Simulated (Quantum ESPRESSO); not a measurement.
**ZrN: equation of state with PBE**

The system is ZrN.

```
CELL_PARAMETERS angstrom
3.20902 0.00000 0.00000
-1.60451 2.77909 0.00000
0.00000 0.00000 5.51692
ATOMIC_POSITIONS crystal
Zr 0.33333 0.66667 0.25473
Zr 0.66667 0.33333 0.74527
N 0.00000 0.00000 0.50000
N 0.00000 0.00000 0.00000
```

The cell comes from a database or a generator and needn't be the stable form of this composition.

* Program: Quantum ESPRESSO 7.5
* Task: equation of state
* Functional: PBE
* Potentials or basis: SSSP 1.3 efficiency PBE
* Cutoff: 816 eV
* Density cutoff: 6531 eV
* k mesh: 10 × 10 × 5
* Occupations: fermi-dirac, width 0.05 eV
* Spin: no spin polarisation
* Mixing beta: 0.5
* Most SCF iterations: 120
* SCF threshold: 8e-10 Ry

The equilibrium volume is 12.11 Å³/atom. The bulk modulus at fixed shape and positions is 245 GPa and the pressure derivative of the bulk modulus is 4.3.

Energy against volume, from the lowest point:
```csv
volume (Å³/atom),energy (meV/atom)
11.562,20.47
11.808,5.87
12.054,0.00
12.300,1.96
12.546,10.97
12.792,26.33
13.038,47.36
```

All runs of the series together: 9.4 min on 1 thread of Arm Neoverse V1 (shared host).

Caveat: the cell was scaled at fixed shape and fractional positions, which overstates the stiffness of a crystal with free parameters, most of all of layers and chains.
